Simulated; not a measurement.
The calculation used DFT PBE, scalar-relativistic, plane waves, PAW. All cells share a 420 eV cutoff and Γ-centred k meshes spaced about 0.3 Å⁻¹ or finer (0.25 for metals, 2π included). No spin polarisation. Cell and atoms relax within the symmetry of the start, first on a coarse mesh.

One candidate of a structure search for TiB₂ was built on the sites of a database cell of Cu2Sb (P4/nmm), with a guessed size:

Space group P4/nmm:1 (No. 129). a = 3.238 Å, b = 3.238 Å, c = 4.941 Å, α = 90.00°, β = 90.00°, γ = 90.00°
```csv
atom,site,symmetry,x,y,z
Ti,2c,4mm,0.0000,0.5000,0.7000
B,2a,-4m2,0.0000,0.0000,0.0000
B,2c,4mm,0.0000,0.5000,0.2700
```

Problem. Where does the relaxation end?

Solution. It goes from P4/nmm at 8.6 Å³/atom to P4/nmm at 8.7 Å³/atom, and is of the Cu2Sb type. Conventional cell: a = 3.105 Å, c = 5.403 Å. Around Ti lie 9 B at 2.32–2.53 Å, 4 Ti at 2.81 Å and 1 B at 2.88 Å; B on a site of symmetry -4m2 has 4 B at 1.88 Å, 4 B at 2.20 Å and 4 Ti at 2.39 Å; around B on a site of symmetry 4mm lie 4 B at 1.88 Å, 4 Ti at 2.32 Å and 1 Ti at 2.53 Å.

```cif
data_structure
_symmetry_space_group_name_H-M 'P4/nmm:1'
_symmetry_Int_Tables_number 129
_cell_length_a 3.1048
_cell_length_b 3.1048
_cell_length_c 5.4032
_cell_angle_alpha 90.000
_cell_angle_beta 90.000
_cell_angle_gamma 90.000
_cell_volume 52.08
loop_
_atom_site_label
_atom_site_type_symbol
_atom_site_symmetry_multiplicity
_atom_site_Wyckoff_symbol
_atom_site_fract_x
_atom_site_fract_y
_atom_site_fract_z
_atom_site_occupancy
Ti1 Ti 2 c 0.00000 0.50000 0.66288 1
B1 B 2 a 0.00000 0.00000 0.00000 1
B2 B 2 c 0.00000 0.50000 0.19546 1
```

Problem. Compare it with the best structure found for TiB₂ at this level.

Solution. It lies 0.68 eV/atom above the lowest cell, into which a cell as deposited in COD also relaxes. That cell is of the AlB2 type. Space group P6/mmm (No. 191), hexagonal, a = 3.032 Å, c = 3.224 Å. Ti is surrounded by 12 B at 2.38 Å; B has 3 B at 1.75 Å and 6 Ti at 2.38 Å. Counting B atoms around Ti (those within 1.25 times the shortest such distance or 1.15 times the sum of covalent radii; a plus sign parts nearer from farther groups), the guess's end has Ti 9+1 and the lowest cell has Ti 12. The guess's end and the lowest cell both hold B–B nets. The lowest cell has 8.6 Å³/atom and no gap on its mesh; the guess's end has none either.

Trial moments fell under 0.15 μB along the way in P4/nmm; another start might hold them. The guess's end is held by its symmetry and can be a saddle point. Forms with larger cells weren't tried and may lie lower. Some candidate types were left out of the draw beforehand, so a known form may be missing.

Wall times, where recorded: PBE single point (6 atoms), 10 s; PBE cell relaxation (5 runs, 3 to 6 atoms), 8.3 to 34 s each. They ran on one thread of Arm Neoverse V1. Launch command: `dft run input.yaml --threads 1 --pin off --max-ram 2560MiB --backend cpu --events-out ev --progress --plain --runs-dir out`. Each time covers all that its run computed. The hosts were shared with other jobs. The program was a development build.
